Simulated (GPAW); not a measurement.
# YN in GPAW: the effect of target pressure

The system is YN.

```
Y N
1.0
     0.00000    2.43850    2.43850
     2.43850    0.00000    2.43850
     2.43850    2.43850    0.00000
Y N
1 1
Direct
  0.00000 0.00000 0.00000
  0.50000 0.50000 0.50000
```

Alike in all runs:

- Program: GPAW 26.7.0
- Task: relaxation of cell and atoms
- Functional: PBEsol
- Potentials or basis: PAW data sets generated in the run's folder for this functional
- Cutoff: 800 eV
- Basis: pw
- k mesh: 9 × 9 × 9
- Occupations: fermi-dirac, width 0.05 eV
- Spin: no spin polarisation

Each run relaxes the cell or the atoms first.

| target pressure | target pressure | relaxed volume (Å³/atom) | gap on the mesh (eV) |
| --- | --- | --- | --- |
| 0 GPa | - | 14.22 | 0.14 |
| 2 GPa | 2 GPa | 14.05 | 0.12 |
| 5 GPa | 5 GPa | 13.84 | 0.09 |
| 10 GPa | 10 GPa | 13.51 | none |
| 20 GPa | 20 GPa | 12.94 | none |
| 30 GPa | 30 GPa | ? | ? |

What does the run with target pressure 30 GPa give?

Relaxed volume 12.47 Å³/atom; gap on the mesh none.

Worked out: In Murnaghan's law V^(-B') rises as a straight line in P. The other rows fit best with B' = 3.5, V0 = 14.21 Å³/atom and B0 = 180 GPa, which gives 12.46 Å³/atom at 30 GPa, against the run's 12.47.

Caveats: the real-space grid changes only in steps as the cell moves; an odd mesh through Γ misses points on the zone boundary, where band edges often lie (some runs).

A gap of «none» marks a metal or a gap under the smearing width.

Run times: 6 timed runs behind this (PBEsol cell relaxation; inputs of 2 atoms) took 54 to 71 s of wall time each (median 70 s), on one thread of Arm Neoverse V2. The hosts were shared with other jobs, which can slow a run.
